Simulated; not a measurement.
**K2NaAlH6 (Fm-3m): the band gap by level of theory**

All numbers come from an electronic-structure code. The values are computed, spin-unpolarised, and not measurements.

Structure: K2NaAlH6 (Fm-3m) from a database of computed structures, at its r2SCAN minimum. The symmetry is Fm-3m (No. 225, cubic); a = 8.043 Å in the conventional setting, 13.01 Å³ an atom. Around K lie 12 H at 2.85 Å; around Na lie 6 H at 2.26 Å; around Al lie 6 H at 1.76 Å; around H lie 1 Al at 1.76 Å and 1 Na at 2.26 Å and 4 K at 2.85 Å.

Relaxed lattice by functional, symmetry kept:
```tsv
functional	k mesh	a (Å)	volume (Å³/atom)
PBE	6×6×6	8.124	13.40
r2SCAN	6×6×6	8.043	13.01
PBEsol	6×6×6	8.011	12.85
LDA	6×6×6	7.856	12.12
```

Band edges at fixed r2SCAN geometry:
```
   level  k mesh  gap (eV)      kind  edges  least direct gap (eV)        rough cost
     LDA   6×6×6      2.01  indirect  X → Γ                   2.50    5 core-seconds
     PBE   6×6×6      2.45  indirect  X → Γ                   2.88    7 core-seconds
  r2SCAN   6×6×6      3.05  indirect  X → Γ                   3.46   12 core-seconds
 r2SCANh   4×4×4      3.66  indirect  X → Γ                   4.09    4 core-minutes
   HSE06   4×4×4      3.49  indirect  X → Γ                   3.94  2.6 core-minutes
DDH-PBE0   4×4×4      4.64  indirect  X → Γ                   5.11    3 core-minutes
    PBE0   4×4×4      4.21  indirect  X → Γ                   4.67  2.5 core-minutes
```
PBE: smearing of 0.02 eV; the others have fixed occupations.
Wave cutoffs: 420 eV, 500 eV (r2SCAN, r2SCANh).
Costs come from shared machines and give only the order; PBE's includes the band path. The runs had 4 threads of Intel(R) Xeon(R) Platinum 8175M CPU @ 2.50GHz (Skylake/Cascade Lake), with other jobs on the host.

HSE06 gives an indirect gap of 3.49 eV, from X to Γ; the least direct gap is 3.94 eV at Γ.

r2SCAN covers 57 % of the step from PBE to HSE06, while HSE06 needs about 13 times r2SCAN's cost (on a coarser mesh). All these functionals give a gap of the same kind, indirect.

On the PBEsol cell (a = 8.011 Å), with PBEsol: The zone-centre optical frequencies run from 125 to 1549 cm⁻¹, none imaginary (the rest of the zone wasn't tested). The long-range field leaves the highest mode where it is. ε∞: 3.36 in all directions. With the ions relaxed, ε⁰ is 8.3 in all directions. Born charges, averaged over directions: K +1.05, Na +1.06, Al +1.99, H -0.86 e.

The meshes of the hybrids are coarse, so their gaps aren't converged to the digits shown.
